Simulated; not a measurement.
# Cu3AsSe4 (I-42m): further runs

The runs below take Cu3AsSe4 through projected density of states, with PBEsol, PBEsol+U.

Everything below comes from runs of the program. Logs are shortened: lines on timing, memory, paths and dates and some standing lists are left out, and cuts for length are marked.

### Step 1. The structure

Symmetry: I-42m, No. 121, tetragonal system. The conventional cell has a = 5.559 Å, b = 5.559 Å, c = 11.050 Å, α = 90.00°, β = 90.00°, γ = 90.00°. Around Se (site symmetry m) lie 3 Cu at 2.38 to 2.40 Å and 1 As at 2.45 Å. Around As (site symmetry -42m) lie 4 Se at 2.45 Å. Cu (site symmetry -42m) has 4 Se at 2.40 Å as nearest neighbours. Around Cu (site symmetry -4) lie 4 Se at 2.38 Å.

The cell comes from a database or a generator and needn't be the stable form of this composition.

### Step 2. Projected density of states, PBEsol

The input, input.yaml:

```yaml
crystal:
  lattice:
    - [-2.77973966, 2.77973966, 5.5250846]
    - [2.77973966, -2.77973966, 5.5250846]
    - [2.77973966, 2.77973966, -5.5250846]
  atoms:
    - { symbol: Se, position: [0.61739723, 0.61739723, 0.49248527] }
    - { symbol: Se, position: [0.38260277, 0.87508804, 0.0] }
    - { symbol: Se, position: [0.12491196, 0.12491196, 0.50751473] }
    - { symbol: Se, position: [0.87508804, 0.38260277, 0.0] }
    - { symbol: As, position: [0.0, 0.0, 0.0] }
    - { symbol: Cu, position: [0.5, 0.5, 0.0] }
    - { symbol: Cu, position: [0.75, 0.25, 0.5] }
    - { symbol: Cu, position: [0.25, 0.75, 0.5] }
hamiltonian:
  xc: pbesol
  pseudopotentials: { kind: paw }
kpoints:
  mp_grid: { grid: [7, 7, 7] }
scf:
  occupations: { method: fermi_dirac, width: 0.05 }
  n_extra_bands: 20
output:
  forces: true
  stress: true
  eigenvalues: true
  dos: { projected: true, de: 0.05, nscf_kmesh: { grid: [11, 11, 11] } }
  write_density: true
  write_potential: true
  elf: true
  volumetric_format: npy
```

Potentials or basis: built-in PAW.

Launch:

```console
$ dft run input.yaml --threads 4 --pin off --max-ram 11264MiB --backend cpu --events-out ev --progress --plain --runs-dir out
```

Log:

```text
Warning: RAYON_NUM_THREADS=4 ignored (pool sized by the plan → 4); use --threads N
scf.n_extra_bands = 20 over 68 filled bands (N_el = 136.0): the run solves 88 bands
Engine: dft, aarch64-unknown-linux-gnu
Pseudopotentials: kind: paw
Pseudopotential: Se, paw, valence charge 16, recommended cutoff 420 eV (normal), Se.paw
Pseudopotential: As, paw, valence charge 15, recommended cutoff 420 eV (normal), As.paw
Pseudopotential: Cu, paw, valence charge 19, recommended cutoff 420 eV (normal), Cu.paw
Functional definition: PBEsol
  exchange = pbesol_x
  correlation = pbesol_c
Crystal: 8 atoms, lattice volume = 170.768 Å³
Basis set: ecut = 420 eV, 3387 PW (Γ), exchange–correlation on 96×96×96 points (8 copies of the dense FFT grid, shifted against one another)
Bands: 88, of which v1, the nominal top of the filled ones, is band 68 counted from 1 (67 counted from 0)
Symmetry: 8 space group operations
Space group: I-42m (ITA 121), of the structure as read, at distance tolerance 5.5e-5 Å
k-points: 40 of 343 (time reversal used)
Non-local potential: Se, projectors of the file, l = 0: 2, l = 1: 2, l = 2: 3, l = 3: 1
Non-local potential: As, projectors of the file, l = 0: 2, l = 1: 2, l = 2: 3, l = 3: 1
Non-local potential: Cu, projectors of the file, l = 0: 3, l = 1: 2, l = 2: 3, l = 3: 1
PAW form: soft (Blöchl's): semilocal exchange-correlation on the pseudo side does not see the compensation charge
PAW frozen core: Se, regenerated for the run's functional, and the local potential with it (the file was generated under x = pbe(κ = 0.804, μ = 0.2195149727645171), c = pbe(β = 0.06672455060314922))
PAW frozen core: As, regenerated for the run's functional, and the local potential with it (the file was generated under x = pbe(κ = 0.804, μ = 0.2195149727645171), c = pbe(β = 0.06672455060314922))
PAW frozen core: Cu, regenerated for the run's functional, and the local potential with it (the file was generated under x = pbe(κ = 0.804, μ = 0.2195149727645171), c = pbe(β = 0.06672455060314922))
PAW one-centre angular grid: Se, 590 points (default); XC on 64 Gauss nodes
PAW one-centre angular grid: As, 590 points (default); XC on 64 Gauss nodes
PAW one-centre angular grid: Cu, 590 points (default); XC on 64 Gauss nodes
Initial density: superposition of atomic densities (neutral atoms: chi_scale 0, normalization atom), corrected by the library's trained network
Initial wavefunctions: pseudopotential atomic-orbital guess
Functional: x = pbesol(κ = 0.804, μ = 0.12345679012345678), c = pbesol(β = 0.046)
SCF iter   1: F=—  HF=-46277.183935 eV  |F-HF|=—  |Δ(HF+E_count)|=         —  Δρ=1.16e-2  dr2=1.50e-1  ethr=1.77e-3  ⟨swp⟩=5.8  Hψ=13190  notcnv=0  defer=85
preconditioner: auto → LDOS  [metal: Δε(μ)=0.004 eV  Ē_g=10.619 eV  σ=0.050 eV  W_gap=0.02  n_scr=60 (ndim 8)  ℏωp=22.4 eV  f_vac=0.133  D(μ)=2.82/eV (n_scr^D=14)  β→1.0]
SCF iter   2: F=—  HF=-46277.206881 eV  |F-HF|=—  |Δ(HF+E_count)|=   2.29e-2  Δρ=1.37e-2  dr2=1.77e-1  ethr=1.10e-4  ⟨swp⟩=2.1  Hψ=7112  notcnv=0  defer=495
SCF iter   3: F=—  HF=-46277.161701 eV  |F-HF|=—  |Δ(HF+E_count)|=   4.52e-2  Δρ=3.92e-3  dr2=1.59e-2  ethr=1.10e-4  ⟨swp⟩=2.2  Hψ=6022  notcnv=0  defer=495
SCF iter   4: F=—  HF=-46277.158517 eV  |F-HF|=—  |Δ(HF+E_count)|=   3.18e-3  Δρ=9.48e-4  dr2=1.03e-3  ethr=1.17e-5  ⟨swp⟩=2.0  Hψ=4572  notcnv=0  defer=495
SCF iter   5: F=—  HF=-46277.158286 eV  |F-HF|=—  |Δ(HF+E_count)|=   2.32e-4  Δρ=1.81e-4  dr2=3.88e-5  ethr=7.58e-7  ⟨swp⟩=2.0  Hψ=4426  notcnv=0  defer=495
SCF iter   6: F=—  HF=-46277.158196 eV  |F-HF|=—  |Δ(HF+E_count)|=   8.92e-5  Δρ=3.50e-5  dr2=1.08e-6  ethr=2.85e-8  ⟨swp⟩=2.0  Hψ=5627  notcnv=0  defer=495
SCF iter   7: F=—  HF=-46277.158196 eV  |F-HF|=—  |Δ(HF+E_count)|=   2.65e-8  Δρ=1.23e-5  dr2=1.38e-7  ethr=7.94e-10  ⟨swp⟩=2.0  Hψ=5678  notcnv=0  defer=495
SCF iter   8: F=-46277.158196 eV  HF=-46277.158196 eV  |F-HF|=2.79e-9  |Δ(HF+E_count)|=   3.93e-8  Δρ=2.59e-6  dr2=7.48e-9  ethr=7.35e-11  ⟨swp⟩=13.2  Hψ=26167  notcnv=0
SCF 1 converged in 8 iterations: F = -46277.158196 eV  dr2 = 7.48e-9
NSCF: frozen V_eff on 126 k-points
SCF converged after 8 iterations
Free energy (F): -46277.158196 eV
Harris-Foulkes:  -46277.158196 eV  (|F-HF|=2.79e-9)
Internal energy: -46277.137163 eV  (E = F + TS)
E sigma→0 (E₀):  -46277.147680 eV
Entropy (-TS):   -0.021033 eV (-2.629 meV/atom)
Fermi energy:    9.173242 eV
--- Per-component energies (eV) ---
  E_band       = -3257.944904
  E_kinetic    = 1474.439745
  E_local      = -27777.076817  (includes V_loc(G=0)·N_el)
  E_nonlocal   = -1843.731565
  E_hartree    = 12987.654115
  E_xc         = -754.801330
  E_vxc        = -812.239189  (∫ρ·V_xc dr)
  E_paw        = -14159.143482  (= ΣΔE_a)
  E_vpaw       = -274.649759  (= ΣTr[D̂ρ^β])
  E_aug_tail   = -0.001538  (compensation charges beyond the density's cutoff)
  E_ewald      = -16210.095128
  E_core_change = 5.618837  (= ΣΔE_core)
  E_smearing   = -0.021033  (= −TS)
  E_closure    = 0.000000  (closes the sum)
  Σ components = -46277.158196   (vs F -46277.158196, Δ=0.00e0)
--- Forces (eV/Å), atoms counted from 1 ---
  atom   1  Se    -0.14319163    -0.14319163    -0.13339198
  atom   2  Se    -0.14319163     0.14319163     0.13339198
  atom   3  Se     0.14319163     0.14319163    -0.13339198
  atom   4  Se     0.14319163    -0.14319163     0.13339198
  atom   5  As     0.00000000     0.00000000     0.00000000
  atom   6  Cu     0.00000000    -0.00000000     0.00000000
  atom   7  Cu     0.00000000     0.00000000    -0.00000000
  atom   8  Cu     0.00000000     0.00000000     0.00000000
  max |Σ_I F_I| component: 9.37e-17 eV/Å
--- Stress (GPa, compression-positive) ---
       -1.114556       0.000000      -0.000000
       -0.000000      -1.114556       0.000000
       -0.000000       0.000000      -1.192521
  P = ⅓ Tr σ = -1.1405 GPa (-11.405 kbar)
--- Band table (eV; the first three rows and the last of 40) ---
  k-point 0: bands = ["-102.7551", "-102.7551", "-102.7339", "-60.3587", "-60.3247", "-60.3247", "-60.3245", "-60.3245", "-60.2384", "-60.2384", "-60.2338", "-60.2338", "-39.0837", "-39.0837", "-39.0834", "-39.0834", "-39.0363", "-39.0363", "-39.0360", "-39.0360", "-39.0287", "-39.0286", "-39.0286", "-39.0286", "-38.8915", "-38.8914", "-38.8914", "-38.8913", "-38.8913", "-38.8913", "-38.8911", "-38.8911", "-27.8733", "-27.8733", "-27.8703", "-27.8653", "-27.8614", "-6.0090", "-4.1313", "-4.1292", "-4.1292", "-1.6215", "3.4983", "3.7812", "4.1630", "4.1630", "4.1652", "4.7408", "5.3056", "5.3410", "5.3410", "5.5581", "5.5581", "6.3743", "6.5790", "6.6763", "6.7260", "6.7995", "6.8224", "6.8224", "6.8756", "7.1601", "7.2730", "7.2730", "7.4985", "8.6493", "9.3888", "9.3888", "9.3939", "10.2440", "11.4805", "11.4805", "11.8769", "13.2549", "13.4768", "14.3938", "14.3938", "15.7379", "16.0459", "16.0459", "16.1374", "16.1510", "18.4463", "19.0834", "19.4348", "19.6057", "19.6057", "19.9501"]
  k-point 1: bands = ["-102.7551", "-102.7551", "-102.7339", "-60.3587", "-60.3246", "-60.3246", "-60.3245", "-60.3245", "-60.2384", "-60.2384", "-60.2338", "-60.2338", "-39.0837", "-39.0836", "-39.0835", "-39.0834", "-39.0363", "-39.0363", "-39.0361", "-39.0360", "-39.0287", "-39.0286", "-39.0286", "-39.0286", "-38.8915", "-38.8914", "-38.8914", "-38.8913", "-38.8913", "-38.8913", "-38.8911", "-38.8911", "-27.8733", "-27.8733", "-27.8703", "-27.8653", "-27.8614", "-5.9211", "-4.2555", "-4.1835", "-4.1322", "-1.5129", "3.4433", "3.6609", "3.8443", "4.1954", "4.5800", "4.9244", "5.1570", "5.2960", "5.3610", "5.4558", "5.5161", "6.4081", "6.6185", "6.6609", "6.7400", "6.7416", "6.7822", "6.8392", "7.1707", "7.1907", "7.1958", "7.2920", "7.8030", "8.1229", "8.9420", "9.3243", "9.4675", "10.7918", "11.4616", "11.4934", "12.3321", "13.5532", "13.7761", "14.3325", "14.6987", "15.0110", "15.7659", "16.1852", "16.9159", "17.3104", "17.6868", "18.4738", "18.6855", "19.0463", "19.2905", "19.3591"]
  k-point 2: bands = ["-102.7551", "-102.7551", "-102.7338", "-60.3587", "-60.3246", "-60.3246", "-60.3246", "-60.3245", "-60.2384", "-60.2384", "-60.2338", "-60.2338", "-39.0837", "-39.0836", "-39.0835", "-39.0835", "-39.0363", "-39.0362", "-39.0362", "-39.0360", "-39.0287", "-39.0286", "-39.0286", "-39.0285", "-38.8914", "-38.8914", "-38.8914", "-38.8913", "-38.8913", "-38.8912", "-38.8912", "-38.8911", "-27.8733", "-27.8733", "-27.8703", "-27.8653", "-27.8614", "-5.7058", "-4.4630", "-4.3001", "-4.1761", "-1.3532", "3.1979", "3.3624", "3.7069", "4.3740", "4.8784", "4.9803", "5.1914", "5.2436", "5.3948", "5.4514", "5.4636", "6.5685", "6.6606", "6.6696", "6.7161", "6.7664", "6.7937", "6.7950", "7.2433", "7.2478", "7.4080", "7.5184", "7.7735", "8.1722", "8.3532", "9.1346", "9.3830", "11.2685", "11.3844", "11.6707", "12.9319", "13.8639", "14.0906", "14.5601", "14.7274", "15.2060", "15.8673", "16.4097", "16.5305", "17.3803", "17.4854", "17.8468", "17.8960", "18.1600", "18.2066", "19.6091"]
  k-point 39: bands = ["-102.7551", "-102.7551", "-102.7338", "-60.3587", "-60.3246", "-60.3246", "-60.3245", "-60.3245", "-60.2384", "-60.2384", "-60.2338", "-60.2338", "-39.0839", "-39.0835", "-39.0834", "-39.0834", "-39.0364", "-39.0362", "-39.0360", "-39.0360", "-39.0287", "-39.0286", "-39.0286", "-39.0285", "-38.8916", "-38.8914", "-38.8914", "-38.8913", "-38.8913", "-38.8912", "-38.8911", "-38.8911", "-27.8733", "-27.8733", "-27.8703", "-27.8653", "-27.8614", "-5.6569", "-4.7316", "-4.2266", "-4.1387", "-1.2616", "3.6462", "3.9610", "4.0316", "4.2706", "4.3198", "4.7958", "5.3722", "5.3767", "5.4781", "5.4782", "5.5363", "6.0272", "6.6673", "6.7006", "6.7159", "6.7398", "6.8961", "6.9731", "7.0812", "7.4262", "7.4487", "7.6487", "7.8665", "7.9904", "8.0904", "8.3859", "9.6534", "10.6855", "10.7159", "10.8950", "12.9374", "13.0791", "13.4642", "13.7525", "14.4197", "14.5348", "16.0194", "16.9162", "17.1747", "17.8002", "17.8652", "18.5339", "19.3444", "19.3748", "20.1855", "20.2222"]
```

It took 69 s on 4 threads of Arm Neoverse V2, shared host; peak memory 1.5 GiB.

Results:

| Property | Result |
| --- | --- |
| Free energy | -46277.1582 eV |
| Pressure | -1.1 GPa |
| Largest force | 0.242 eV/Å |
| Band gap on the k mesh | none (metal or under the smearing width) |
| Density of states at the Fermi level | 2.04 states/eV per cell |

Forces on the atoms (eV/Å):
```
Se  -0.143 -0.143 -0.133
Se  -0.143  0.143  0.133
Se   0.143  0.143 -0.133
Se   0.143 -0.143  0.133
As   0.000  0.000  0.000
Cu   0.000  0.000  0.000
Cu   0.000  0.000  0.000
Cu   0.000  0.000  0.000
```

States per cell in windows of 1 eV (zero at the Fermi level; states under -8 eV left out):
| from (eV) | total | Cu 3d | Se 4p | As 4p | Cu 4s | Se 4s | As 4s |
| --- | --- | --- | --- | --- | --- | --- | --- |
| -8.0 | 0.00 | 0.00 | 0.00 | 0.00 | 0.00 | 0.00 | 0.00 |
| -7.0 | 0.37 | 0.01 | 0.23 | 0.08 | 0.05 | 0.00 | 0.00 |
| -6.0 | 5.58 | 0.42 | 3.39 | 1.10 | 0.55 | 0.07 | 0.00 |
| -5.0 | 6.37 | 1.17 | 3.95 | 0.59 | 0.51 | 0.09 | 0.01 |
| -4.0 | 9.74 | 4.69 | 4.82 | 0.09 | 0.04 | 0.01 | 0.01 |
| -3.0 | 15.39 | 14.32 | 0.51 | 0.20 | 0.07 | 0.09 | 0.10 |
| -2.0 | 9.61 | 6.44 | 2.33 | 0.26 | 0.11 | 0.24 | 0.03 |
| -1.0 | 4.86 | 2.00 | 2.47 | 0.11 | 0.05 | 0.05 | 0.04 |
| 0.0 | 2.08 | 0.39 | 1.33 | 0.03 | 0.02 | 0.02 | 0.23 |
| 1.0 | 2.12 | 0.07 | 0.63 | 0.93 | 0.08 | 0.12 | 0.00 |
| 2.0 | 3.87 | 0.12 | 1.35 | 1.67 | 0.15 | 0.17 | 0.01 |
| 3.0 | 0.89 | 0.01 | 0.15 | 0.03 | 0.33 | 0.06 | 0.01 |
| 4.0 | 4.71 | 0.04 | 0.72 | 0.09 | 1.35 | 0.13 | 0.01 |
| 5.0 | 4.99 | 0.03 | 0.46 | 0.08 | 0.57 | 0.04 | 0.00 |
| 6.0 | 4.26 | 0.02 | 0.27 | 0.03 | 0.46 | 0.03 | 0.00 |
| 7.0 | 5.03 | 0.01 | 0.21 | 0.05 | 0.31 | 0.02 | 0.00 |

Caveat: the run has no spin polarisation; the PAW data sets come from PBE, with cores solved anew for the run's functional, which leaves a small shift of forces and pressure; the density of states is complete only up to the lowest level of the last band computed. With open d or f shells a metallic result of PBEsol can be an artefact of self-interaction; +U or a hybrid may open a gap.

(Part 1 of 2 ends here.)
